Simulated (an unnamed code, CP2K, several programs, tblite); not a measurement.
Energy against volume for an 8-atom cell of BaCuTeF (P4/nmm) from a materials database, at fixed shape and fractional coordinates, computed by several methods (PBE and r2SCAN, where shown, with plane waves in the unnamed code); the cell shown is that of r2SCAN. With free coordinates or axes held, a curve is too stiff, and on another method's shape its minimum isn't the method's own volume. The symmetry is P4/nmm (No. 129, tetragonal); conventional cell a = 4.419 Å, c = 9.429 Å, 23.01 Å³ an atom. Ba is surrounded by 4 F at 2.66 Å and 4 Te at 3.57 Å; Cu is surrounded by 4 Te at 2.67 Å; Te is surrounded by 4 Cu at 2.67 Å and 4 Ba at 3.57 Å; F is surrounded by 4 Ba at 2.66 Å. The values are computed, spin-unpolarised, and not measurements. Energies count from each curve's lowest point; fits are third-order Birch-Murnaghan.

```cif
data_structure
_symmetry_space_group_name_H-M 'P 1'
_symmetry_Int_Tables_number 1
_cell_length_a 4.4189
_cell_length_b 4.4189
_cell_length_c 9.4288
_cell_angle_alpha 90.000
_cell_angle_beta 90.000
_cell_angle_gamma 90.000
_cell_volume 184.11
loop_
_atom_site_label
_atom_site_type_symbol
_atom_site_fract_x
_atom_site_fract_y
_atom_site_fract_z
_atom_site_occupancy
Ba1 Ba 0.00000 0.50000 0.65671 1
Ba2 Ba 0.50000 0.00000 0.34329 1
Cu1 Cu 0.00000 0.00000 0.00000 1
Cu2 Cu 0.50000 0.50000 0.00000 1
Te1 Te 0.50000 0.00000 0.84024 1
Te2 Te 0.00000 0.50000 0.15976 1
F1 F 0.50000 0.50000 0.50000 1
F2 F 0.00000 0.00000 0.50000 1
```

Q: PBE/DZVP (CP2K), on the shape of the cell shown, gives

| V (Å³/atom) | E (meV/atom) |
| --- | --- |
| 20.252 | 146.39 |
| 21.633 | 54.74 |
| 23.014 | 10.51 |
| 24.395 | 0.00 |
| 25.776 | 14.89 |

What equilibrium volume and bulk modulus follow?

A: V₀ = 24.20 Å³ an atom and B₀ = 53 GPa.

light PBE (260 eV, its own mesh), on the shape of the cell shown:

| V (Å³/atom) | E (meV/atom) |
| --- | --- |
| 21.173 | 107.45 |
| 22.093 | 32.89 |
| 23.014 | 40.73 |
| 23.934 | 0.00 |
| 24.855 | 49.01 |
| 25.776 | 65.35 |

The points scatter about a smooth fit, as a low cutoff and a light mesh can make them, so no fit is quoted.

Q: PBE, on the shape of its own relaxed cell, gives
```csv
V (Å³/atom),E (meV/atom)
22.033,15.66
22.736,3.67
23.440,0.00
24.143,3.35
24.846,12.56
```
What equilibrium volume and bulk modulus follow?

A: V₀ = 23.43 Å³ an atom and B₀ = 53 GPa.

GFN2-xTB (tblite), on the shape of the cell shown, as a cluster of 32 atoms at the zone centre:
```
V (Å³/atom)  E (meV/atom)
     20.252          0.00
     21.633          4.26
     23.014         20.82
     24.395         41.93
     25.776         68.51
```
This method gives a far smaller gap than DFT, or none.
The lowest point is an end point, so the minimum isn't bracketed.

r2SCAN, on the shape of its own relaxed cell:
```
V (Å³/atom)  E (meV/atom)
     21.633         17.14
     22.323          4.06
     23.014          0.00
     23.704          3.55
     24.395         13.48
```
V₀ = 23.02 Å³ an atom and B₀ = 59 GPa.

No spin-orbit coupling is included; it can move band edges with weight on the heavy atoms by tenths of an eV.

Wall times, where recorded: PBE single point in the unnamed code (11 runs, 8 atoms), 1.6 to 10 s each on 2 threads; r2SCAN single point in the unnamed code (5 runs, 8 atoms), 17 to 20 s each on 2 threads. They ran on Arm Neoverse V1. The hosts were shared with other jobs. The unnamed code was a development build.
